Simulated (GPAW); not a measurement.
Set up this calculation in GPAW 26.7.0, as an ASE script.

```yaml
Task: single point
Functional: PBE
Potentials_or_basis: GPAW PAW data sets (gpaw-data 1.2.1)
Cutoff: 600 eV
Basis: pw
k_mesh: 7 × 7 × 7
Occupations: fermi-dirac, width 0.05 eV
Spin: no spin polarisation
Maxiter: 120
Convergence: default
```

The structure of BaO lies in BaO.cif:

```cif
data_BaO
_cell_length_a 5.50000000
_cell_length_b 5.50000000
_cell_length_c 5.50000000
_cell_angle_alpha 90.00000000
_cell_angle_beta 90.00000000
_cell_angle_gamma 90.00000000
_space_group_name_H-M_alt 'Fm-3m'
_space_group_name_Hall '-F 4 2 3'
_space_group_IT_number 225
loop_
_space_group_symop_operation_xyz
'x,y,z'
'-x,-y,-z'
'-y,x,z'
'y,-x,-z'
'-x,-y,z'
'x,y,-z'
'y,-x,z'
'-y,x,-z'
'x,-y,-z'
'-x,y,z'
'-y,-x,-z'
'y,x,z'
'-x,y,-z'
'x,-y,z'
'y,x,-z'
'-y,-x,z'
'z,x,y'
'-z,-x,-y'
'z,-y,x'
'-z,y,-x'
'z,-x,-y'
'-z,x,y'
'z,y,-x'
'-z,-y,x'
'-z,x,-y'
'z,-x,y'
'-z,-y,-x'
'z,y,x'
'-z,-x,y'
'z,x,-y'
'-z,y,x'
'z,-y,-x'
'y,z,x'
'-y,-z,-x'
'x,z,-y'
'-x,-z,y'
'-y,z,-x'
'y,-z,x'
'-x,z,y'
'x,-z,-y'
'-y,-z,x'
'y,z,-x'
'-x,-z,-y'
'x,z,y'
'y,-z,-x'
'-y,z,x'
'x,-z,y'
'-x,z,-y'
'x,y+1/2,z+1/2'
'-x,-y+1/2,-z+1/2'
'-y,x+1/2,z+1/2'
'y,-x+1/2,-z+1/2'
'-x,-y+1/2,z+1/2'
'x,y+1/2,-z+1/2'
'y,-x+1/2,z+1/2'
'-y,x+1/2,-z+1/2'
'x,-y+1/2,-z+1/2'
'-x,y+1/2,z+1/2'
'-y,-x+1/2,-z+1/2'
'y,x+1/2,z+1/2'
'-x,y+1/2,-z+1/2'
'x,-y+1/2,z+1/2'
'y,x+1/2,-z+1/2'
'-y,-x+1/2,z+1/2'
'z,x+1/2,y+1/2'
'-z,-x+1/2,-y+1/2'
'z,-y+1/2,x+1/2'
'-z,y+1/2,-x+1/2'
'z,-x+1/2,-y+1/2'
'-z,x+1/2,y+1/2'
'z,y+1/2,-x+1/2'
'-z,-y+1/2,x+1/2'
'-z,x+1/2,-y+1/2'
'z,-x+1/2,y+1/2'
'-z,-y+1/2,-x+1/2'
'z,y+1/2,x+1/2'
'-z,-x+1/2,y+1/2'
'z,x+1/2,-y+1/2'
'-z,y+1/2,x+1/2'
'z,-y+1/2,-x+1/2'
'y,z+1/2,x+1/2'
'-y,-z+1/2,-x+1/2'
'x,z+1/2,-y+1/2'
'-x,-z+1/2,y+1/2'
'-y,z+1/2,-x+1/2'
'y,-z+1/2,x+1/2'
'-x,z+1/2,y+1/2'
'x,-z+1/2,-y+1/2'
'-y,-z+1/2,x+1/2'
'y,z+1/2,-x+1/2'
'-x,-z+1/2,-y+1/2'
'x,z+1/2,y+1/2'
'y,-z+1/2,-x+1/2'
'-y,z+1/2,x+1/2'
'x,-z+1/2,y+1/2'
'-x,z+1/2,-y+1/2'
'x+1/2,y,z+1/2'
'-x+1/2,-y,-z+1/2'
'-y+1/2,x,z+1/2'
'y+1/2,-x,-z+1/2'
'-x+1/2,-y,z+1/2'
'x+1/2,y,-z+1/2'
'y+1/2,-x,z+1/2'
'-y+1/2,x,-z+1/2'
'x+1/2,-y,-z+1/2'
'-x+1/2,y,z+1/2'
'-y+1/2,-x,-z+1/2'
'y+1/2,x,z+1/2'
'-x+1/2,y,-z+1/2'
'x+1/2,-y,z+1/2'
'y+1/2,x,-z+1/2'
'-y+1/2,-x,z+1/2'
'z+1/2,x,y+1/2'
'-z+1/2,-x,-y+1/2'
'z+1/2,-y,x+1/2'
'-z+1/2,y,-x+1/2'
'z+1/2,-x,-y+1/2'
'-z+1/2,x,y+1/2'
'z+1/2,y,-x+1/2'
'-z+1/2,-y,x+1/2'
'-z+1/2,x,-y+1/2'
'z+1/2,-x,y+1/2'
'-z+1/2,-y,-x+1/2'
'z+1/2,y,x+1/2'
'-z+1/2,-x,y+1/2'
'z+1/2,x,-y+1/2'
'-z+1/2,y,x+1/2'
'z+1/2,-y,-x+1/2'
'y+1/2,z,x+1/2'
'-y+1/2,-z,-x+1/2'
'x+1/2,z,-y+1/2'
'-x+1/2,-z,y+1/2'
'-y+1/2,z,-x+1/2'
'y+1/2,-z,x+1/2'
'-x+1/2,z,y+1/2'
'x+1/2,-z,-y+1/2'
'-y+1/2,-z,x+1/2'
'y+1/2,z,-x+1/2'
'-x+1/2,-z,-y+1/2'
'x+1/2,z,y+1/2'
'y+1/2,-z,-x+1/2'
'-y+1/2,z,x+1/2'
'x+1/2,-z,y+1/2'
'-x+1/2,z,-y+1/2'
'x+1/2,y+1/2,z'
'-x+1/2,-y+1/2,-z'
'-y+1/2,x+1/2,z'
'y+1/2,-x+1/2,-z'
'-x+1/2,-y+1/2,z'
'x+1/2,y+1/2,-z'
'y+1/2,-x+1/2,z'
'-y+1/2,x+1/2,-z'
'x+1/2,-y+1/2,-z'
'-x+1/2,y+1/2,z'
'-y+1/2,-x+1/2,-z'
'y+1/2,x+1/2,z'
'-x+1/2,y+1/2,-z'
'x+1/2,-y+1/2,z'
'y+1/2,x+1/2,-z'
'-y+1/2,-x+1/2,z'
'z+1/2,x+1/2,y'
'-z+1/2,-x+1/2,-y'
'z+1/2,-y+1/2,x'
'-z+1/2,y+1/2,-x'
'z+1/2,-x+1/2,-y'
'-z+1/2,x+1/2,y'
'z+1/2,y+1/2,-x'
'-z+1/2,-y+1/2,x'
'-z+1/2,x+1/2,-y'
'z+1/2,-x+1/2,y'
'-z+1/2,-y+1/2,-x'
'z+1/2,y+1/2,x'
'-z+1/2,-x+1/2,y'
'z+1/2,x+1/2,-y'
'-z+1/2,y+1/2,x'
'z+1/2,-y+1/2,-x'
'y+1/2,z+1/2,x'
'-y+1/2,-z+1/2,-x'
'x+1/2,z+1/2,-y'
'-x+1/2,-z+1/2,y'
'-y+1/2,z+1/2,-x'
'y+1/2,-z+1/2,x'
'-x+1/2,z+1/2,y'
'x+1/2,-z+1/2,-y'
'-y+1/2,-z+1/2,x'
'y+1/2,z+1/2,-x'
'-x+1/2,-z+1/2,-y'
'x+1/2,z+1/2,y'
'y+1/2,-z+1/2,-x'
'-y+1/2,z+1/2,x'
'x+1/2,-z+1/2,y'
'-x+1/2,z+1/2,-y'
loop_
_atom_site_label
_atom_site_type_symbol
_atom_site_symmetry_multiplicity
_atom_site_Wyckoff_symbol
_atom_site_fract_x
_atom_site_fract_y
_atom_site_fract_z
_atom_site_occupancy
Ba1 Ba 4 a 0.0000000000 0.0000000000 0.0000000000 1
O1 O 4 b 0.5000000000 0.0000000000 0.0000000000 1
```

One way to write it, as run:

run.py

```python
import spglib
from ase import Atoms
from ase.dft.bandgap import bandgap
from ase.io import read, write
from ase.units import GPa
from gpaw import GPAW, PW

atoms = read('BaO.cif')
cell, positions, numbers = spglib.find_primitive(
    (atoms.cell[:], atoms.get_scaled_positions(), atoms.numbers), symprec=1e-4)
atoms = Atoms(numbers, cell=cell, scaled_positions=positions, pbc=True)

calc = GPAW(mode=PW(600),
            xc='PBE',
            kpts={'size': (7, 7, 7), 'gamma': True},
            occupations={'name': 'fermi-dirac', 'width': 0.05},
            nbands=16,
            maxiter=120,
            txt='gpaw.txt')
atoms.calc = calc
energy = atoms.get_potential_energy()
forces = atoms.get_forces()
stress = atoms.get_stress()
calc.write('gs.gpw')
write('result.traj', atoms)
print(f'Energy: {energy:.6f} eV')
print('Forces (eV/A):')
print(forces.round(4))
print('Stress (GPa):', (stress / GPa).round(3))
print('Fermi level:', round(calc.get_fermi_level(), 4), 'eV')
print(f'Gap: {bandgap(calc)[0]:.4f} eV, direct: {bandgap(calc, direct=True)[0]:.4f} eV')
```

Potentials or basis: GPAW PAW data sets (gpaw-data 1.2.1), pw.

Launch:

```sh
$ OMP_NUM_THREADS=1 python run.py
```

It gave:

```yaml
Pressure: 2.1 GPa
Band_gap_on_the_k_mesh: 2.06 eV, indirect (least direct gap 2.24 eV)
```

Caveat: the cutoff is short for stress and forces, so pressures can be off by a GPa or more; spin-orbit coupling is left out, which moves the levels of the heavy elements; an odd mesh through Γ misses points on the zone boundary, where band edges often lie.

Wall time 12 s on 1 thread of Arm Neoverse V1, on a shared host, peak memory 0.15 GiB.
